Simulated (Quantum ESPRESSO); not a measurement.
# Mo2C (P-3m1) in Quantum ESPRESSO: equation of state

How stiff is Mo2C in PBEsol, and what volume does it want? The cell is scaled to several volumes.

All numbers are computed with Quantum ESPRESSO 7.5; they aren't measurements. Logs are shortened: lines on timing, memory, paths and dates and some standing lists are left out, and cuts for length are marked.

## Step 1: Starting point

It takes space group P-3m1 (No. 164, trigonal). The conventional cell has a = 3.056 Å, b = 3.056 Å, c = 4.639 Å, α = 90.00°, β = 90.00°, γ = 120.00°. Around Mo (site symmetry 3m) lie 3 C at 2.11 Å. C (site symmetry -3m) is surrounded by 6 Mo at 2.11 Å.

The cell comes from a database or a generator and needn't be the stable form of this composition.

## Step 2: Single point, PBEsol, 11.76 Å³/atom

pw.in reads:

```
&CONTROL
  calculation = 'scf'
  prefix = 'pwscf'
  outdir = './tmp'
  pseudo_dir = './pseudo'
  tstress = .true.
  disk_io = 'nowf'
/
&SYSTEM
  ibrav = 0
  nat = 3
  ntyp = 2
  ecutwfc = 45
  ecutrho = 360
  nbnd = 24
  occupations = 'smearing'
  smearing = 'fd'
  degauss = 0.00367493
/
&ELECTRONS
  conv_thr = 6d-10
  electron_maxstep = 120
  mixing_beta = 0.5
/
ATOMIC_SPECIES
Mo    95.9500 mo_pbesol_v1.uspp.F.UPF
C     12.0110 c_pbesol_v1.2.uspp.F.UPF
CELL_PARAMETERS angstrom
   2.9936638352    0.0000000000    0.0000000000
  -1.4968319176    2.5925889317    0.0000000000
   0.0000000000    0.0000000000    4.5442576892
ATOMIC_POSITIONS crystal
Mo     0.6666666667    0.3333333333    0.7502315700
Mo     0.3333333333    0.6666666667    0.2497684300
C      0.0000000000    0.0000000000    0.5000000000
K_POINTS automatic
10 10 6 0 0 0
```

Potentials or basis: GBRV 1.5 PBEsol.

Run with:

```bash
$ OMP_NUM_THREADS=1 mpirun -n 2 pw.x -nk 2 -in pw.in > pw.out
```

pw.out:

```text
This program is part of the open-source Quantum ESPRESSO suite
     for quantum simulation of materials; please cite
[... 13 lines left out ...]
     --------------------
     sticks:   dense  smooth     PW     G-vecs:    dense   smooth      PW
     Sum         793     397    121                27387     9673    1725

     Using Slab Decomposition

     bravais-lattice index     =            0
     lattice parameter (alat)  =       5.6572  a.u.
     unit-cell volume          =     238.0106 (a.u.)^3
     number of atoms/cell      =            3
     number of atomic types    =            2
     number of electrons       =        32.00
     number of Kohn-Sham states=           24
     kinetic-energy cutoff     =      45.0000  Ry
     charge density cutoff     =     360.0000  Ry
     scf convergence threshold =      6.0E-10
     mixing beta               =       0.5000
     number of iterations used =            8  plain     mixing
     Exchange-correlation= SLA  PW   PSX  PSC
                           (   1   4  10   8   0   0   0)

     celldm(1)=   5.657205  celldm(2)=   0.000000  celldm(3)=   0.000000
     celldm(4)=   0.000000  celldm(5)=   0.000000  celldm(6)=   0.000000

     crystal axes: (cart. coord. in units of alat)
               a(1) = (   1.000000   0.000000   0.000000 )
               a(2) = (  -0.500000   0.866025   0.000000 )
               a(3) = (   0.000000   0.000000   1.517959 )

     reciprocal axes: (cart. coord. in units 2 pi/alat)
               b(1) = (  1.000000  0.577350 -0.000000 )
               b(2) = (  0.000000  1.154701  0.000000 )
               b(3) = (  0.000000 -0.000000  0.658780 )

     PseudoPot. # 1 for Mo read from file:
     mo_pbesol_v1.uspp.F.UPF
     Pseudo is Ultrasoft + core correction, Zval = 14.0
     Generated by new atomic code, or converted to UPF format
     Using radial grid of  889 points,  6 beta functions with:
                l(1) =   0
                l(2) =   0
                l(3) =   1
                l(4) =   1
                l(5) =   2
                l(6) =   2
     Q(r) pseudized with  6 coefficients,  rinner =    1.000   1.000   1.000
                                                       1.000   1.000

     PseudoPot. # 2 for C  read from file:
     c_pbesol_v1.2.uspp.F.UPF
     Pseudo is Ultrasoft + core correction, Zval =  4.0
     Generated by new atomic code, or converted to UPF format
     Using radial grid of  721 points,  4 beta functions with:
                l(1) =   0
                l(2) =   0
                l(3) =   1
                l(4) =   1
     Q(r) pseudized with  8 coefficients,  rinner =    1.100   1.100   1.100

     atomic species   valence    mass     pseudopotential
     Mo               14.00    95.95000     Mo( 1.00)
     C                 4.00    12.01100     C ( 1.00)

     12 Sym. Ops., with inversion, found

   Cartesian axes

     site n.     atom                  positions (alat units)
         1        Mo     tau(   1) = (   0.5000000   0.2886751   1.1388204  )
         2        Mo     tau(   2) = (  -0.0000000   0.5773503   0.3791381  )
         3        C      tau(   3) = (   0.0000000   0.0000000   0.7589793  )

     number of k points=    72  Fermi-Dirac smearing, width (Ry)=  0.0037
                       cart. coord. in units 2pi/alat
        k(    1) = (   0.0000000   0.0000000   0.0000000), wk =   0.0033333
        k(    2) = (   0.0000000   0.0000000   0.1097966), wk =   0.0066667
        k(    3) = (   0.0000000   0.0000000   0.2195932), wk =   0.0066667
        k(    4) = (   0.0000000   0.0000000  -0.3293898), wk =   0.0033333
        k(    5) = (   0.0000000   0.1154701   0.0000000), wk =   0.0200000
        k(    6) = (   0.0000000   0.1154701   0.1097966), wk =   0.0200000
[... 64 lines left out ...]
        k(   71) = (  -0.2000000   0.4618802  -0.1097966), wk =   0.0400000
        k(   72) = (  -0.2000000   0.4618802  -0.2195932), wk =   0.0400000

     Dense  grid:    27387 G-vectors     FFT dimensions: (  36,  36,  54)

     Smooth grid:     9673 G-vectors     FFT dimensions: (  25,  25,  40)

     Initial potential from superposition of free atoms

     starting charge      31.9980, renormalised to      32.0000
     Starting wfcs are   30 randomized atomic wfcs

     Self-consistent Calculation

     iteration #  1     ecut=    45.00 Ry     beta= 0.50
     Davidson diagonalization with overlap
     ethr =  1.00E-02,  avg # of iterations =  3.0

     total energy              =    -289.94437085 Ry
     estimated scf accuracy    <       0.56424139 Ry

     iteration #  2     ecut=    45.00 Ry     beta= 0.50
     Davidson diagonalization with overlap
     ethr =  1.76E-03,  avg # of iterations =  2.0

     total energy              =    -290.09177674 Ry
     estimated scf accuracy    <       0.48197311 Ry

     iteration #  3     ecut=    45.00 Ry     beta= 0.50
     Davidson diagonalization with overlap
     ethr =  1.51E-03,  avg # of iterations =  1.8

     total energy              =    -290.17808242 Ry
     estimated scf accuracy    <       0.00375343 Ry

     iteration #  4     ecut=    45.00 Ry     beta= 0.50
     Davidson diagonalization with overlap
     ethr =  1.17E-05,  avg # of iterations =  3.3

     total energy              =    -290.17904599 Ry
     estimated scf accuracy    <       0.00057491 Ry

     iteration #  5     ecut=    45.00 Ry     beta= 0.50
     Davidson diagonalization with overlap
     ethr =  1.80E-06,  avg # of iterations =  2.2
[... 15 lines left out ...]
     total energy              =    -290.17909193 Ry
     estimated scf accuracy    <       0.00000005 Ry

     iteration #  8     ecut=    45.00 Ry     beta= 0.50
     Davidson diagonalization with overlap
     ethr =  1.43E-10,  avg # of iterations =  3.3

     total energy              =    -290.17909197 Ry
     estimated scf accuracy    <       0.00000001 Ry

     iteration #  9     ecut=    45.00 Ry     beta= 0.50
     Davidson diagonalization with overlap
     ethr =  3.88E-11,  avg # of iterations =  2.0

     total energy              =    -290.17909197 Ry
     estimated scf accuracy    <          1.2E-09 Ry

     iteration # 10     ecut=    45.00 Ry     beta= 0.50
     Davidson diagonalization with overlap
     ethr =  3.68E-12,  avg # of iterations =  1.5

     End of self-consistent calculation

          k = 0.0000 0.0000 0.0000 (  1183 PWs)   bands (ev):

   -40.0610 -39.8449 -14.7870 -13.8858 -13.8858 -13.7065 -13.7065 -13.5325
     8.1219  13.7400  16.0557  16.0557  19.0120  20.0238  20.0654  20.0654
    20.2921  20.2921  22.0256  22.0256  23.5305  28.8566  28.8566  29.3835

          k = 0.0000 0.0000 0.1098 (  1195 PWs)   bands (ev):

   -40.0469 -39.8596 -14.7097 -13.8739 -13.8739 -13.7186 -13.7186 -13.6211
     8.2359  13.7013  15.9647  15.9647  18.9076  19.7603  19.7611  19.7611
    20.6559  20.6559  22.4122  22.4122  24.0415  28.2739  28.2739  28.6438

          k = 0.0000 0.0000 0.2196 (  1200 PWs)   bands (ev):

   -40.0084 -39.8992 -14.4965 -13.8561 -13.8413 -13.8413 -13.7516 -13.7516
     8.4797  13.5931  15.8061  15.8061  18.6741  19.3289  19.3289  19.4430
    21.5460  21.5460  22.9134  22.9134  24.9020  27.1394  27.1394  27.6635

          k = 0.0000 0.0000-0.3294 (  1206 PWs)   bands (ev):

   -39.9630 -39.9451 -14.2596 -14.1040 -13.7981 -13.7981 -13.7950 -13.7950
     8.6109  13.5208  15.7360  15.7360  18.5685  19.1575  19.1575  19.3297
    22.2521  22.2521  22.9027  22.9027  25.2858  26.5664  26.5664  27.2890

          k = 0.0000 0.1155 0.0000 (  1199 PWs)   bands (ev):

   -40.0486 -39.8417 -14.7520 -13.9553 -13.9132 -13.7720 -13.7096 -13.5503
     8.2843  14.0059  15.5718  16.1056  18.9938  19.4614  19.8615  20.0799
    20.3430  20.3744  22.4497  22.5941  24.2807  28.4308  28.7309  30.2130
[... 69 lines left out ...]
   -39.9258 -39.8301 -14.5472 -14.3651 -14.2698 -14.1105 -13.7944 -13.7667
     9.1911  14.0753  15.8380  15.9246  16.5044  18.5192  19.9236  21.9358
    23.1427  23.2354  24.1419  24.3589  26.0051  26.1905  28.9192  30.5362

          k = 0.0000 0.4619 0.1098 (  1211 PWs)   bands (ev):

   -39.9195 -39.8364 -14.5934 -14.4243 -14.1899 -14.0909 -13.7873 -13.7646
     9.2282  13.8780  15.8707  15.9062  16.4693  18.7940  20.3147  22.3481
    22.9387  23.0333  23.4974  24.1422  25.9486  26.4111  28.8665  30.0675

          k = 0.0000 0.4619 0.2196 (  1216 PWs)   bands (ev):

   -39.9023 -39.8537 -14.6424 -14.5521 -14.0333 -14.0095 -13.8475 -13.7593
     9.1749  13.8484  15.7442  16.1008  17.0105  19.0794  20.2286  21.8138
    22.5148  22.7630  23.2411  23.4303  25.6828  27.5778  29.4947  30.2816

          k = 0.0000 0.4619-0.3294 (  1206 PWs)   bands (ev):

   -39.8821 -39.8738 -14.6627 -14.6036 -13.9685 -13.9136 -13.8620 -13.8302
     9.0865  14.0202  15.6969  16.3316  17.5358  19.0631  19.7801  20.9443
    22.1547  22.8055  23.1668  23.4033  25.5259  28.5093  30.2652  30.8636

          k = 0.0000-0.5774 0.0000 (  1212 PWs)   bands (ev):

   -39.9057 -39.8342 -14.6115 -14.3629 -14.2541 -14.1315 -13.8546 -13.7752
     9.2199  14.0623  15.7623  16.1112  16.1934  18.6289  20.1341  22.7056
    23.6366  24.1412  24.2847  24.5637  24.9678  25.3384  28.9998  30.8712

          k = 0.0000-0.5774 0.1098 (  1206 PWs)   bands (ev):

   -39.9009 -39.8389 -14.6683 -14.4355 -14.1564 -14.1090 -13.8167 -13.7990
     9.1896  14.0124  15.8896  15.9104  16.5577  18.8219  20.1078  22.4495
    23.1626  23.6739  23.9187  24.4804  24.8128  26.5128  29.4238  30.4140

          k = 0.0000-0.5774 0.2196 (  1220 PWs)   bands (ev):

   -39.8880 -39.8518 -14.7218 -14.5772 -14.0479 -13.9806 -13.8629 -13.7857
     9.1330  13.9231  15.6934  16.1809  17.1784  19.2191  20.0728  21.4773
    22.7087  23.0796  23.7725  24.3310  24.4944  27.8870  29.9102  30.3092

          k = 0.0000-0.5774-0.3294 (  1216 PWs)   bands (ev):

   -39.8731 -39.8667 -14.7122 -14.6666 -13.9850 -13.9272 -13.8584 -13.8220
     9.1067  13.8772  15.6237  16.3521  17.4681  19.5796  19.9831  21.0094
    22.1461  23.1268  23.7010  24.2694  24.3270  28.4773  29.7439  30.9324

          k = 0.1000 0.1732 0.0000 (  1186 PWs)   bands (ev):

   -40.0253 -39.8364 -14.6851 -14.0569 -14.0070 -13.8485 -13.7333 -13.5857
     8.5581  14.4856  14.9912  16.1224  18.6496  18.6623  19.7034  19.9813
    20.7167  21.0117  22.8397  23.6140  25.2062  27.9909  28.4126  31.4405

          k = 0.1000 0.1732 0.1098 (  1206 PWs)   bands (ev):

   -40.0130 -39.8491 -14.6327 -14.0299 -14.0055 -13.8833 -13.7490 -13.6232
     8.6195  14.4375  15.0985  16.0587  18.1795  19.0581  19.6856  19.8825
    20.6318  21.3109  23.0491  23.3825  25.7031  27.0894  28.6414  30.5963

          k = 0.1000 0.1732 0.2196 (  1213 PWs)   bands (ev):

   -39.9792 -39.8837 -14.4916 -14.0813 -13.9537 -13.9014 -13.7916 -13.7173
     8.7464  14.3417  15.3084  15.9512  18.0597  18.8704  19.2717  19.8462
    21.0579  22.0083  23.0364  23.2363  26.0315  26.7250  28.1819  29.5092

          k = 0.1000 0.1732-0.3294 (  1220 PWs)   bands (ev):

   -39.9395 -39.9238 -14.3504 -14.2117 -13.8790 -13.8558 -13.8310 -13.8158
     8.8120  14.2874  15.4213  15.9079  18.1932  18.6371  18.9512  19.7527
    21.8474  22.3195  22.8379  22.8581  26.0740  26.9504  27.9492  28.8781

          k = 0.1000 0.2887 0.0000 (  1210 PWs)   bands (ev):
[... 241 lines left out ...]
   -39.9011 -39.8389 -14.6432 -14.3956 -14.2088 -14.0796 -13.8732 -13.7902
     9.1814  14.2783  15.7633  16.0252  16.9121  18.4910  19.6352  21.7282
    22.9496  23.6921  24.3431  24.5438  24.9207  26.7823  29.8682  30.9885

          k =-0.1000 0.5196-0.2196 (  1218 PWs)   bands (ev):

   -39.8881 -39.8518 -14.6971 -14.5334 -14.1311 -13.9395 -13.9227 -13.7578
     9.1459  14.2057  15.7283  15.9465  17.6146  18.9017  19.8093  20.6190
    22.8645  23.2632  23.6263  24.4114  24.9267  27.9333  30.4030  30.6960

          k =-0.2000 0.4619-0.1098 (  1220 PWs)   bands (ev):

   -39.9013 -39.8387 -14.5587 -14.3972 -14.2285 -14.0706 -13.9560 -13.7885
     9.2250  14.6260  15.5252  16.1480  17.5102  18.0080  18.9486  21.5158
    22.8882  23.1771  24.1663  24.9458  25.3469  27.1504  29.9031  31.4437

          k =-0.2000 0.4619-0.2196 (  1222 PWs)   bands (ev):

   -39.8882 -39.8517 -14.6159 -14.4854 -14.2237 -14.0475 -13.8829 -13.7352
     9.2248  14.6767  15.2237  16.0075  18.2376  18.4701  19.1752  20.4887
    22.2753  23.2559  24.1542  24.4141  25.6745  27.6960  30.3019  31.1033

     the Fermi energy is    21.4141 ev

!    total energy              =    -290.17909197 Ry
     estimated scf accuracy    <          1.2E-10 Ry
     smearing contrib. (-TS)   =      -0.00108513 Ry
     internal energy E=F+TS    =    -290.17800684 Ry

     The total energy is F=E-TS. E is the sum of the following terms:
     one-electron contribution =     -33.08692812 Ry
     hartree contribution      =      37.74873468 Ry
     xc contribution           =     -42.27222957 Ry
     ewald contribution        =    -252.56758383 Ry

     convergence has been achieved in  10 iterations

     Computing stress (Cartesian axis) and pressure

          total   stress  (Ry/bohr**3)                   (kbar)     P=      141.22
   0.00089592  -0.00000000   0.00000000          131.79       -0.00        0.00
   0.00000000   0.00089592   0.00000000            0.00      131.79        0.00
   0.00000000   0.00000000   0.00108819            0.00        0.00      160.08

=------------------------------------------------------------------------------=
   JOB DONE.
=------------------------------------------------------------------------------=
```

It took 9.6 s on 2 MPI ranks of Intel Xeon 6975P-C (Granite Rapids), shared host; peak memory 0.24 GiB.

Results:

```
Free energy            : -3948.0877 eV
Pressure               : 14.1 GPa
Band gap on the k mesh : none (metal or under the smearing width)
```

## Step 3: Single point, PBEsol, 12.01 Å³/atom

Edit pw.in of step 2 so:

```diff
@@ -28,5 +28,5 @@
 CELL_PARAMETERS angstrom
-   2.9936638352    0.0000000000    0.0000000000
-  -1.4968319176    2.5925889317    0.0000000000
-   0.0000000000    0.0000000000    4.5442576892
+   3.0147466695    0.0000000000    0.0000000000
+  -1.5073733348    2.6108472018    0.0000000000
+   0.0000000000    0.0000000000    4.5762605583
 ATOMIC_POSITIONS crystal
```

Potentials or basis: GBRV 1.5 PBEsol.

Run with:

```bash
$ OMP_NUM_THREADS=1 mpirun -n 2 pw.x -nk 2 -in pw.in > pw.out
```

Run time: 11 s. Hardware: 2 MPI ranks of Intel Xeon 6975P-C (Granite Rapids), shared host; peak memory 0.24 GiB.

The run converged. Its results:

* Free energy: -3948.1377 eV
* Pressure: 6.4 GPa
* Band gap on the k mesh: none (metal or under the smearing width)

## Step 4: Single point, PBEsol, 12.26 Å³/atom

Edit pw.in of step 3 so:

```diff
@@ -28,5 +28,5 @@
 CELL_PARAMETERS angstrom
-   3.0147466695    0.0000000000    0.0000000000
-  -1.5073733348    2.6108472018    0.0000000000
-   0.0000000000    0.0000000000    4.5762605583
+   3.0355386829    0.0000000000    0.0000000000
+  -1.5177693415    2.6288536136    0.0000000000
+   0.0000000000    0.0000000000    4.6078219733
 ATOMIC_POSITIONS crystal
```

Run with:

```bash
$ OMP_NUM_THREADS=1 mpirun -n 2 pw.x -nk 2 -in pw.in > pw.out
```

Wall time 10 s (2 MPI ranks of Intel Xeon 6975P-C (Granite Rapids), shared host); peak memory 0.24 GiB.

The run converged. Its results:

```
Free energy            : -3948.1536 eV
Pressure               : -0.4 GPa
Band gap on the k mesh : none (metal or under the smearing width)
```

## Step 5: Single point, PBEsol, 12.51 Å³/atom

Edit pw.in of step 4 so:

```diff
@@ -28,5 +28,5 @@
 CELL_PARAMETERS angstrom
-   3.0355386829    0.0000000000    0.0000000000
-  -1.5177693415    2.6288536136    0.0000000000
-   0.0000000000    0.0000000000    4.6078219733
+   3.0560497016    0.0000000000    0.0000000000
+  -1.5280248508    2.6466166768    0.0000000000
+   0.0000000000    0.0000000000    4.6389568500
 ATOMIC_POSITIONS crystal
```

Run with:

```bash
$ OMP_NUM_THREADS=1 mpirun -n 2 pw.x -nk 2 -in pw.in > pw.out
```

Run time: 11 s. Hardware: 2 MPI ranks of Intel Xeon 6975P-C (Granite Rapids), shared host; peak memory 0.24 GiB.

The run converged. Its results:

| Item | Value |
| --- | --- |
| Free energy | -3948.1389 eV |
| Pressure | -6.6 GPa |
| Band gap on the k mesh | none (metal or under the smearing width) |

## Step 6: Single point, PBEsol, 12.76 Å³/atom

Edit pw.in of step 5 so:

```diff
@@ -28,5 +28,5 @@
 CELL_PARAMETERS angstrom
-   3.0560497016    0.0000000000    0.0000000000
-  -1.5280248508    2.6466166768    0.0000000000
-   0.0000000000    0.0000000000    4.6389568500
+   3.0762890312    0.0000000000    0.0000000000
+  -1.5381445156    2.6641444504    0.0000000000
+   0.0000000000    0.0000000000    4.6696793139
 ATOMIC_POSITIONS crystal
```

Potentials or basis: GBRV 1.5 PBEsol.

Run with:

```bash
$ OMP_NUM_THREADS=1 mpirun -n 2 pw.x -nk 2 -in pw.in > pw.out
```

Run time: 10 s. Hardware: 2 MPI ranks of Intel Xeon 6975P-C (Granite Rapids), shared host; peak memory 0.26 GiB.

Results (log left out):

- Free energy: -3948.0967 eV
- Pressure: -12.2 GPa
- Band gap on the k mesh: none (metal or under the smearing width)

## Step 7: Single point, PBEsol, 13.01 Å³/atom

Edit pw.in of step 6 so:

```diff
@@ -28,5 +28,5 @@
 CELL_PARAMETERS angstrom
-   3.0762890312    0.0000000000    0.0000000000
-  -1.5381445156    2.6641444504    0.0000000000
-   0.0000000000    0.0000000000    4.6696793139
+   3.0962654937    0.0000000000    0.0000000000
+  -1.5481327469    2.6814445744    0.0000000000
+   0.0000000000    0.0000000000    4.7000027565
 ATOMIC_POSITIONS crystal
```

Run with:

```bash
$ OMP_NUM_THREADS=1 mpirun -n 2 pw.x -nk 2 -in pw.in > pw.out
```

Run time: 11 s. Hardware: 2 MPI ranks of Intel Xeon 6975P-C (Granite Rapids), shared host; peak memory 0.26 GiB.

Results (log left out):

```yaml
Free_energy: -3948.0299 eV
Pressure: -17.1 GPa
Band_gap_on_the_k_mesh: none (metal or under the smearing width)
```

(Part 1 of 2 ends here.)
